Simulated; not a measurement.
**SrCd: one input, then a changed one**

The cell is the one relaxed in the Materials Project (mp-30496), not relaxed further here; entries there can be hypothetical. The listed cell was then made from it by scaling, straining or moving an atom.

First run: DFT, r2SCAN, all-electron PAW with datasets made for the crystal, scalar-relativistic.

Command: `dft run input.yaml --threads 1 --pin off --max-ram 2048MiB --backend cpu --events-out ev --progress --plain --runs-dir out` The run took 54 s on 1 thread of Intel(R) Xeon(R) Platinum 8488C (Sapphire Rapids) (shared host).

```yaml
crystal:
  lattice:
    - [4.03562997, -0.0201781498, 0.0]
    - [-0.0201781498, 4.03562997, 0.0]
    - [0.0, 0.0, 4.03562997]
  atoms:
    - { symbol: Sr, position: [0.5, 0.5, 0.5] }
    - { symbol: Cd, position: [0.0, 0.0, 0.0] }
kpoints:
  mp_grid: { grid: [9, 9, 9] }
scf:
  occupations: { method: fermi_dirac, width: 0.05 }
hamiltonian:
  xc: r2scan
  pseudopotentials: { kind: all_electron, datasets: crystal }
output:
  forces: true
  stress: true
  eigenvalues: true
  efg: { contact_densities: true }
```

Result: converged; pressure 0.09 GPa; no gap on the k mesh; 11 SCF iterations.

The input is then changed:

```diff
@@ -12,5 +12,5 @@
   occupations: { method: fermi_dirac, width: 0.05 }
 hamiltonian:
-  xc: r2scan
+  xc: revpbe
   pseudopotentials: { kind: all_electron, datasets: crystal }
 output:
```

Question: What does the second run give?

Answer: It converged; pressure 1.73 GPa; no gap on the k mesh; 9 SCF iterations.
